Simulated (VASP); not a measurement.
# YGa2 (P6/mmm) in VASP: notebook, part 2 of 2

VASP 6.6.1. The steps go on from the part before.

**3. Single point, PBEsol**

Contents of INCAR:

```
ALGO = Fast ; EDIFF = 1E-7
ENCUT = 520 ; GGA = PS
ISIF = 2 ; ISMEAR = -1
LASPH = True ; LCHARG = True
LELF = True ; LREAL = False
LVHAR = True ; LWAVE = False
NBANDS = 26 ; NELM = 100
PREC = Accurate ; SIGMA = 0.15
```

Contents of KPOINTS:

```
k-points
0
Gamma
  3 3 3
```

Contents of POSCAR:

```
YGa2
1.0
    4.2170000000      0.0000000000      0.0000000000
   -2.1085000000      3.6520291300      0.0000000000
    0.0000000000      0.0000000000      4.1110000000
Y Ga
1 2
Direct
    0.0000000000      0.0000000000      0.0000000000
    0.3333333338      0.6666666676      0.5000000000
    0.6666666662      0.3333333324      0.5000000000
```

Potentials or basis: VASP PAW PBE potentials, release 64 (Y_sv, Ga_d).

On the command line:

```console
$ cat potpaw_PBE.64/Y_sv/POTCAR potpaw_PBE.64/Ga_d/POTCAR > POTCAR
$ mpirun -np 1 vasp_std > vasp.out
```

OUTCAR:

```text
EDIFF = 1E-7
   ENCUT = 520
   GGA = PS
   ISIF = 2
   ISMEAR = -1
   LASPH = True
   LREAL = False
   NELM = 100
   PREC = Accurate

 ion  position               nearest neighbor table
   1  0.000  0.000  0.000-   3 3.19   3 3.19   2 3.19   3 3.19   2 3.19   3 3.19   2 3.19   2 3.19
                             3 3.19   3 3.19   2 3.19   2 3.19
   2  0.333  0.667  0.500-   3 2.43   3 2.43   3 2.43   1 3.19   1 3.19   1 3.19   1 3.19   1 3.19
                             1 3.19
   3  0.667  0.333  0.500-   2 2.43   2 2.43   2 2.43   1 3.19   1 3.19   1 3.19   1 3.19   1 3.19
                             1 3.19

  LATTYP: Found a hexagonal cell.
 ALAT       =     4.2170000000
 C/A-ratio  =     0.9748636471

  Lattice vectors:

 A1 = (   4.2170000000,   0.0000000000,   0.0000000000)
 A2 = (  -2.1085000000,   3.6520291300,   0.0000000000)
 A3 = (   0.0000000000,   0.0000000000,   4.1110000000)

Analysis of symmetry for initial positions (statically):
=====================================================================
 Subroutine PRICEL returns:
 Original cell was already a primitive cell.

 Routine SETGRP: Setting up the symmetry group for a
 hexagonal supercell.

 Subroutine GETGRP returns: Found 24 space group operations
 (whereof 24 operations were pure point group operations)
 out of a pool of 24 trial point group operations.

The static configuration has the point symmetry D_6h.

Analysis of symmetry for dynamics (positions and initial velocities):
=====================================================================
 Subroutine PRICEL returns:
 Original cell was already a primitive cell.

 Routine SETGRP: Setting up the symmetry group for a
 hexagonal supercell.

 Subroutine GETGRP returns: Found 24 space group operations
 (whereof 24 operations were pure point group operations)
 out of a pool of 24 trial point group operations.

The dynamic configuration has the point symmetry D_6h.

 Subroutine INISYM returns: Found 24 space group operations
[... 97 lines left out ...]
   IALGO  =     68    algorithm
   IMIX   =      4    mixing-type and parameters
     AMIX     =   0.40;   BMIX     =  1.00
     AMIX_MAG =   1.60;   BMIX_MAG =  1.00
  volume/ion in A,a.u.               =      21.10       142.42
  Fermi-wavevector in a.u.,A,eV,Ry     =   1.368717  2.586500 25.488964  1.873386
  Thomas-Fermi vector in A             =   2.494656
   LORBIT       =      0    0 simple, 1 ext, 2 COOP (PROOUT), +10 PAW based schemes
   GGA     = PS    functional components
   LHFCALC =     F    Hartree Fock is set to
   AEXX    =    0.0000 exact exchange contribution
   IVDW    =     0    specifies the selected vdW correction
   LEPSILON=     F    determine dielectric tensor
   LRPA    =     F    only Hartree local field effects (RPA)
 non-spin polarized calculation
 RMM-DIIS sequential band-by-band and
  energy-cutoff  :      520.00
  volume of cell :       63.31
 maximum number of plane-waves:      1740
 NGX is ok and might be reduce to    32
   NGX = 15   NGY = 15   NGZ = 15

 number of electron      36.9999999 magnetization

 Free energy of the ion-electron system (eV)
  ---------------------------------------------------
  ext. energy  EPLUGINS =         0.00000000
  ---------------------------------------------------
  free energy    TOTEN  =       -15.38260827 eV

  energy without entropy =      -15.21791956  energy(sigma->0) =      -15.30026392

 E-fermi :   4.6241     XC(G=0): -10.8453

 val. band max:        4.5714504264   @ k =   0.0000   0.0000   0.0000
 cond. band min:       4.6383001480   @ k =   0.0000   0.0000   0.0000
 fundamental gap:      0.0668497215
 Fermi energy:         4.6240758151

 k-point     1 :       0.0000    0.0000    0.0000
  band No.  band energies     occupation
      1     -37.6905      2.00000
      2     -17.7298      2.00000
      3     -17.6556      2.00000
      4     -17.6556      2.00000
      5     -10.1359      2.00000
      6     -10.0461      2.00000
[... 163 lines left out ...]
     25       9.2011      0.00000
     26      12.9307      0.00000

------------------------ aborting loop because EDIFF is reached ----------------------------------------

  FORCE on cell =-STRESS in cart. coord.  units (eV):
  Direction    XX          YY          ZZ          XY          YZ          ZX
  --------------------------------------------------------------------------------------
  -------------------------------------------------------------------------------------
  Total       -0.9300742     -0.9300742     -2.4739259      0.0000000      0.0000000      0.0000000
  in kB      -23.5365545    -23.5365545    -62.6054237      0.0000000      0.0000000      0.0000000
  external PRESSURE =     -36.5595109 kB  Pullay stress =       0.0000000 kB

 VOLUME and BASIS-vectors are now :
 -----------------------------------------------------------------------------
  energy-cutoff  :      520.00
  volume of cell :       63.31
      direct lattice vectors                 reciprocal lattice vectors
     4.217000000  0.000000000  0.000000000     0.237135404  0.136910189  0.000000000
    -2.108500000  3.652029130  0.000000000     0.000000000  0.273820379  0.000000000
     0.000000000  0.000000000  4.111000000     0.000000000  0.000000000  0.243249818

 POSITION                                       TOTAL-FORCE (eV/Angst)
 -----------------------------------------------------------------------------------
      0.00000      0.00000      0.00000        -0.000000      0.000000     -0.000000
      0.00000      2.43469      2.05550         0.000000     -0.000000     -0.000000
      2.10850      1.21734      2.05550        -0.000000      0.000000      0.000000
 -----------------------------------------------------------------------------------
    total drift:                                0.000000     -0.000000      0.000000

  FREE ENERGIE OF THE ION-ELECTRON SYSTEM (eV)
  ---------------------------------------------------
  free  energy   TOTEN  =       -15.3826082732 eV

  energy  without entropy=      -15.2179195644  energy(sigma->0) =      -15.30026392
```

Wall time 23 s (1 thread of Intel Xeon Platinum 8559C (Emerald Rapids), shared host); peak memory 0.19 GiB.

What came out:

```yaml
Free_energy: -15.3826 eV
Pressure: -3.7 GPa
Band_gap_on_the_k_mesh: none (metal or under the smearing width)
```

Levels at points of the mesh, in eV from the Fermi level:
| k point | band 14 | band 15 | band 16 | band 17 | band 18 | band 19 | band 20 | band 21 | band 22 | band 23 |
| --- | --- | --- | --- | --- | --- | --- | --- | --- | --- | --- |
| (0.00, 0.00, 0.00) | -14.32 | -9.71 | -0.78 | -0.78 | -0.05 | 0.01 | 1.12 | 3.14 | 3.14 | 3.87 |

Caveat: the k mesh is coarse (spacing up to 0.57 Å⁻¹), so the values aren't converged; the PAW data sets were made with another functional, which shifts forces and pressure a little.
